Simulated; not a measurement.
# SnS (P1): convergence with cutoff

Aim: find how far cutoff must go before the results for SnS settle, at PBE. This setting moves, with any that are tied to it; all else stays.

Program: an electronic-structure code. These are calculated values, not measurements. Logs are shortened: lines on timing, memory, paths and dates and some standing lists are left out, and cuts for length are marked.

**1. The cell of the first run**

The typed cell holds 2 atoms: a = 4.101 Å, b = 4.101 Å, c = 4.101 Å, α = 60.00°, β = 60.00°, γ = 60.00°.

The cell isn't the ideal one: atoms moved at random, drawn with an rms of 0.05 Å.

**2. With cutoff 80 eV**

File input.yaml:

```yaml
crystal:
  lattice:
    - [0.0, 2.9, 2.9]
    - [2.9, 0.0, 2.9]
    - [2.9, 2.9, 0.0]
  atoms:
    - { symbol: Sn, position: [0.507172, 0.502909, 0.499691] }
    - { symbol: S, position: [-0.003728, 0.011865, -0.000681] }
kpoints:
  mp_grid: { grid: [5, 5, 5] }
scf:
  occupations: { method: fermi_dirac, width: 0.05 }
hamiltonian:
  xc: pbe
  pseudopotentials: { kind: all_electron, lapw: { basis_error: 0.001 } }
output:
  forces: true
  stress: true
  eigenvalues: true
basis:
  ecutwfc: 80
```

Potentials or basis: all-electron LAPW, scalar-relativistic.

Run with:

```sh
dft run input.yaml --threads 1 --pin off --max-ram 3072MiB --backend cpu --events-out ev --progress --plain --runs-dir out
```

The program printed:

```text
Warning: RAYON_NUM_THREADS=1 ignored (pool sized by the plan → 1); use --threads N
LAPW: plane waves up to 4.582 Å⁻¹, error target 1.0e-3 eV per atom; small_component_spin mean_spin; the cutoff is typed (target and bands ask for 185.6 eV, largest radius times wave number 7.3, largest estimated error of a free atom 1.6e-1 eV); S in spheres of 1.277 Å, 14 of its electrons in bands, Dirac shells []; Sn in spheres of 1.591 Å, 22 of its electrons in bands, Dirac shells [] (how accurate: hamiltonian.pseudopotentials.lapw.basis_error, Limitations)
Engine: dft, aarch64-unknown-linux-gnu
Pseudopotentials: kind: all_electron
Pseudopotential: Sn, LAPW, valence charge 22, lapw/all_electron/scalar/gaussian/Sn, Koelling and Harmon's equation, gaussian nucleus
Pseudopotential: S, LAPW, valence charge 14, lapw/all_electron/scalar/gaussian/S, Koelling and Harmon's equation, gaussian nucleus
Functional definition: PBE
  parameter kappa = 0.804
  parameter beta = 0.06672455060314922
  exchange = pbe_x(kappa = kappa, mu = beta*pi^2/3)
  correlation = pbe_c(beta = beta)
Crystal: 2 atoms, lattice volume = 48.778 Å³
Basis set: ecut = 79.99999999999999 eV, 65 PW (Γ), exchange–correlation at level 2
Bands: 22, of which v1, the nominal top of the filled ones, is band 18 counted from 1 (17 counted from 0)
Symmetry: 1 space group operations
Space group: P1 (ITA 1), of the structure as read, at distance tolerance 3.7e-5 Å
k-points: 63 of 125 (time reversal used)
Non-local potential: Sn, projectors of the file, none
Non-local potential: S, projectors of the file, none
Initial density: superposition of atomic densities (chi_scale 0.1, normalization cell, long waves kept (reshape's long-wave potential 0.00 eV rms))
Initial wavefunctions: plane waves of lowest kinetic energy (no species holds an atomic orbital)
Functional: x = pbe(κ = 0.804, μ = 0.2195149727645171), c = pbe(β = 0.06672455060314922)
iter 1 solved again at ethr=2.59e-3 eV; its pass at ethr=1.00e-1 eV (dr2=9.33e-1 eV) is discarded
SCF iter   1: F=—  HF=-178953.084495 eV  |F-HF|=—  |Δ(HF+E_count)|=         —  Δρ=2.95e-2  dr2=9.33e-1  ethr=2.59e-3  ⟨swp⟩=2.0  Hψ=9053  notcnv=0
preconditioner: auto → none  [insulator: Δε(μ)=1.341 eV  Ē_g=17.348 eV  σ=0.050 eV  W_gap=1.00  n_scr=14 (ndim 8)  ℏωp=23.8 eV  f_vac=0.001  D(μ)=0.00/eV (n_scr^D=0)  ε∞_Penn≈2.9]
iter 2 solved again at ethr=1.41e-4 eV; its pass at ethr=2.59e-3 eV (dr2=5.08e-2 eV) is discarded
SCF iter   2: F=—  HF=-178952.827638 eV  |F-HF|=—  |Δ(HF+E_count)|=   2.57e-1  Δρ=9.05e-3  dr2=5.08e-2  ethr=1.41e-4  ⟨swp⟩=2.0  Hψ=7336  notcnv=0
SCF iter   3: F=—  HF=-178952.781629 eV  |F-HF|=—  |Δ(HF+E_count)|=   4.60e-2  Δρ=4.17e-3  dr2=1.11e-2  ethr=1.41e-4  ⟨swp⟩=2.3  Hψ=4428  notcnv=0
SCF iter   4: F=—  HF=-178952.784995 eV  |F-HF|=—  |Δ(HF+E_count)|=         —  Δρ=5.13e-4  dr2=1.25e-4  ethr=3.09e-5  ⟨swp⟩=2.1  Hψ=4227  notcnv=0
the basis was enlarged: its passes take 193.0 KiB over the memory plan, 1 of 1 planned eigensolver slots
SCF iter   5: F=—  HF=-178952.784961 eV  |F-HF|=—  |Δ(HF+E_count)|=   3.39e-5  Δρ=1.43e-4  dr2=1.26e-5  ethr=3.48e-7  ⟨swp⟩=2.7  Hψ=4231  notcnv=0
SCF iter   6: F=—  HF=-178952.784966 eV  |F-HF|=—  |Δ(HF+E_count)|=   5.23e-6  Δρ=2.99e-5  dr2=7.74e-7  ethr=3.51e-8  ⟨swp⟩=2.9  Hψ=4274  notcnv=0
SCF iter   7: F=-178952.784967 eV  HF=-178952.784967 eV  |F-HF|=1.49e-8  |Δ(HF+E_count)|=   2.18e-7  Δρ=4.27e-6  dr2=1.01e-8  ethr=2.15e-9  ⟨swp⟩=2.6  Hψ=4216  notcnv=0
SCF 1 converged in 7 iterations: F = -178952.784967 eV  dr2 = 1.01e-8
the basis misses lapw.basis_error, or isn't shown to meet it; the report's basis errors tell why
SCF converged after 7 iterations
Free energy (F): -178952.784967 eV
Harris-Foulkes:  -178952.784967 eV  (|F-HF|=1.49e-8)
Internal energy: -178952.784965 eV  (E = F + TS)
E sigma→0 (E₀):  -178952.784966 eV
Entropy (-TS):   -0.000001 eV (-0.001 meV/atom)
Fermi energy:    11.021893 eV
--- Per-component energies (eV) ---
  E_band       = -1978.474420
  E_kinetic    = 187695.530393
  E_xc         = -5194.979470
  E_electrostatic = -361453.335888  (all electrons and nuclei)
  E_smearing   = -0.000001  (= −TS)
  E_closure    = 0.000000  (closes the sum)
  E_atoms      = -178944.192787  (free atoms, spherical and without spin; not in F)
  Σ components = -178952.784967   (vs F -178952.784967, Δ=0.00e0)
  Basis errors (estimates in eV, not in F): energy 8.7e-2 per atom: plane waves 8.7e-2 (7.0e-2 summed), levels above the bands 2.3e-50, relativity 8.2e-8, radial functions 2.8e-5, core shells 6.5e-10; eigenvalues (radial functions only) 1.8e-5; not estimated: angular momenta, meshes, grids; target (lapw.basis_error) 1.0e-3, missed at the typed basis.ecutwfc; muffin-tin radii S 1.277 Å, Sn 1.591 Å
--- Forces (eV/Å), atoms counted from 1 ---
  atom   1  Sn    -0.00315183     0.00418007     0.00070522
  atom   2  S      0.00316233    -0.00419346    -0.00070743
  max |Σ_I F_I| component: 1.34e-5 eV/Å
--- Stress (GPa, compression-positive) ---
        1.587961      -0.012683      -0.002188
       -0.012683       1.596550       0.002864
       -0.002188       0.002864       1.576506
  P = ⅓ Tr σ = 1.5870 GPa (15.870 kbar)
--- Band table (eV; the first three rows and the last of 63) ---
  k-point 0: bands = ["-195.2319", "-140.0122", "-140.0119", "-140.0118", "-118.9830", "-74.7718", "-74.7716", "-74.7715", "-10.9972", "-10.9971", "-10.9970", "-10.9913", "-10.9912", "-3.3930", "5.8225", "8.0458", "8.0502", "8.0516", "15.4571", "15.4627", "15.4820", "16.6141"]
  k-point 1: bands = ["-195.2319", "-140.0122", "-140.0119", "-140.0119", "-118.9830", "-74.7719", "-74.7717", "-74.7715", "-10.9990", "-10.9971", "-10.9970", "-10.9918", "-10.9918", "-3.0834", "4.3587", "8.0956", "8.0962", "9.2042", "13.4950", "13.8235", "13.8310", "16.9002"]
  k-point 2: bands = ["-195.2319", "-140.0122", "-140.0119", "-140.0119", "-118.9830", "-74.7718", "-74.7716", "-74.7715", "-11.0020", "-11.0019", "-10.9951", "-10.9803", "-10.9803", "-2.4320", "2.6642", "8.2291", "8.2295", "10.3714", "11.6882", "12.3256", "12.3291", "18.2726"]
  k-point 62: bands = ["-195.2319", "-140.0122", "-140.0119", "-140.0119", "-118.9830", "-74.7718", "-74.7717", "-74.7715", "-11.0089", "-10.9974", "-10.9910", "-10.9836", "-10.9801", "-2.1515", "2.7897", "6.4943", "7.8296", "9.4639", "12.2024", "12.8868", "14.5345", "18.3085"]
```

Run time: 8 s. Hardware: 1 thread of Arm Neoverse V2, shared host; peak memory 0.25 GiB.

Results:

- Free energy: -178952.7850 eV
- Pressure: 1.6 GPa
- Largest force: 0.005 eV/Å
- Band gap on the k mesh: 1.23 eV, direct

**3. With cutoff 110 eV**

Edit input.yaml of step 2 so:

```diff
@@ -20,2 +20,2 @@
 basis:
-  ecutwfc: 80
+  ecutwfc: 110
```

Potentials or basis: all-electron LAPW, scalar-relativistic.

Run with:

```sh
dft run input.yaml --threads 1 --pin off --max-ram 3072MiB --backend cpu --events-out ev --progress --plain --runs-dir out
```

Run time: 9.2 s. Hardware: 1 thread of Arm Neoverse V2, shared host; peak memory 0.26 GiB.

What came out:

```
Free energy            : -178952.9369 eV
Pressure               : 1.1 GPa
Band gap on the k mesh : 1.22 eV, direct
```

**4. With cutoff 140 eV**

Edit input.yaml of step 3 so:

```diff
@@ -20,2 +20,2 @@
 basis:
-  ecutwfc: 110
+  ecutwfc: 140
```

Run with:

```sh
dft run input.yaml --threads 1 --pin off --max-ram 3072MiB --backend cpu --events-out ev --progress --plain --runs-dir out
```

Run time: 12 s. Hardware: 1 thread of Arm Neoverse V2, shared host; peak memory 0.27 GiB.

What came out:

```yaml
Free_energy: -178952.9582 eV
Pressure: 1.1 GPa
Band_gap_on_the_k_mesh: 1.22 eV, direct
```

**5. With cutoff 180 eV**

Edit input.yaml of step 4 so:

```diff
@@ -20,2 +20,2 @@
 basis:
-  ecutwfc: 140
+  ecutwfc: 180
```

Run with:

```sh
dft run input.yaml --threads 1 --pin off --max-ram 3072MiB --backend cpu --events-out ev --progress --plain --runs-dir out
```

It took 13 s on 1 thread of Arm Neoverse V2, shared host; peak memory 0.29 GiB.

Results:

```
Free energy            : -178952.9628 eV
Pressure               : 1.1 GPa
Band gap on the k mesh : 1.22 eV, direct
```

**6. With cutoff 230 eV**

Edit input.yaml of step 5 so:

```diff
@@ -20,2 +20,2 @@
 basis:
-  ecutwfc: 180
+  ecutwfc: 230
```

Potentials or basis: all-electron LAPW, scalar-relativistic.

Run with:

```sh
dft run input.yaml --threads 1 --pin off --max-ram 3072MiB --backend cpu --events-out ev --progress --plain --runs-dir out
```

Wall time 18 s (1 thread of Arm Neoverse V2, shared host); peak memory 0.31 GiB.

Results:

| Item | Value |
| --- | --- |
| Free energy | -178952.9634 eV |
| Pressure | 1.1 GPa |
| Band gap on the k mesh | 1.22 eV, direct |

**7. With cutoff 290 eV**

Edit input.yaml of step 6 so:

```diff
@@ -20,2 +20,2 @@
 basis:
-  ecutwfc: 230
+  ecutwfc: 290
```

Run with:

```sh
dft run input.yaml --threads 1 --pin off --max-ram 3072MiB --backend cpu --events-out ev --progress --plain --runs-dir out
```

Run time: 23 s. Hardware: 1 thread of Arm Neoverse V2, shared host; peak memory 0.36 GiB.

What came out:

```yaml
Free_energy: -178952.9634 eV
Pressure: 1.1 GPa
Band_gap_on_the_k_mesh: 1.22 eV, direct
```

**8. With cutoff 360 eV**

Edit input.yaml of step 7 so:

```diff
@@ -20,2 +20,2 @@
 basis:
-  ecutwfc: 290
+  ecutwfc: 360
```

Run with:

```sh
dft run input.yaml --threads 1 --pin off --max-ram 3072MiB --backend cpu --events-out ev --progress --plain --runs-dir out
```

Wall time 34 s (1 thread of Arm Neoverse V2, shared host); peak memory 0.45 GiB.

Results:

```yaml
Free_energy: -178952.9635 eV
Pressure: 1.1 GPa
Band_gap_on_the_k_mesh: 1.22 eV, direct
```

**9. With cutoff 450 eV**

Edit input.yaml of step 8 so:

```diff
@@ -20,2 +20,2 @@
 basis:
-  ecutwfc: 360
+  ecutwfc: 450
```

Potentials or basis: all-electron LAPW, scalar-relativistic.

Run with:

```sh
dft run input.yaml --threads 1 --pin off --max-ram 3072MiB --backend cpu --events-out ev --progress --plain --runs-dir out
```

It took 48 s on 1 thread of Arm Neoverse V2, shared host; peak memory 0.57 GiB.

It converged, with:

| Property | Result |
| --- | --- |
| Free energy | -178952.9635 eV |
| Pressure | 1.1 GPa |
| Band gap on the k mesh | 1.22 eV, direct |

**10. With cutoff 560 eV**

Edit input.yaml of step 9 so:

```diff
@@ -20,2 +20,2 @@
 basis:
-  ecutwfc: 450
+  ecutwfc: 560
```

Run with:

```sh
dft run input.yaml --threads 1 --pin off --max-ram 3072MiB --backend cpu --events-out ev --progress --plain --runs-dir out
```

Wall time 80 s (1 thread of Arm Neoverse V2, shared host); peak memory 0.79 GiB.

It converged, with:

| Item | Value |
| --- | --- |
| Free energy | -178952.9635 eV |
| Pressure | 1.1 GPa |
| Band gap on the k mesh | 1.22 eV, direct |

**11. The series at a glance**

| cutoff | energy less the tightest run, at zero smearing (meV/atom) | pressure (GPa) | largest force (eV/Å) | gap on the mesh (eV) | SCF cycles | CPU time (s) | peak memory (GiB) |
| --- | --- | --- | --- | --- | --- | --- | --- |
| 80 eV | 89.25 | 1.59 | 0.005 | 1.226 | 7 | 8 | 0.25 |
| 110 eV | 13.28 | 1.13 | 0.002 | 1.217 | 7 | 9.2 | 0.26 |
| 140 eV | 2.64 | 1.08 | 0.002 | 1.217 | 7 | 12 | 0.27 |
| 180 eV | 0.35 | 1.07 | 0.002 | 1.217 | 7 | 13 | 0.29 |
| 230 eV | 0.02 | 1.06 | 0.002 | 1.217 | 7 | 18 | 0.31 |
| 290 eV | 0.01 | 1.06 | 0.002 | 1.217 | 7 | 23 | 0.36 |
| 360 eV | 0.00 | 1.06 | 0.002 | 1.217 | 7 | 34 | 0.45 |
| 450 eV | 0.00 | 1.06 | 0.002 | 1.217 | 7 | 48 | 0.57 |
| 560 eV | 0.00 | 1.06 | 0.002 | 1.217 | 7 | 80 | 0.79 |

Against the tightest run, the energy stays within 1 meV/atom from 180 eV on; the pressure stays within 0.1 GPa from 110 eV on; the largest force stays within 0.005 eV/Å from 80 eV on; the gap on the mesh stays within 0.01 eV from 80 eV on. The tightest run that finished is the yardstick and may itself not be fully converged.

Caveats: spin-orbit coupling is left out, which moves the levels of the heavy elements; an odd mesh through Γ misses points on the zone boundary, where band edges often lie.
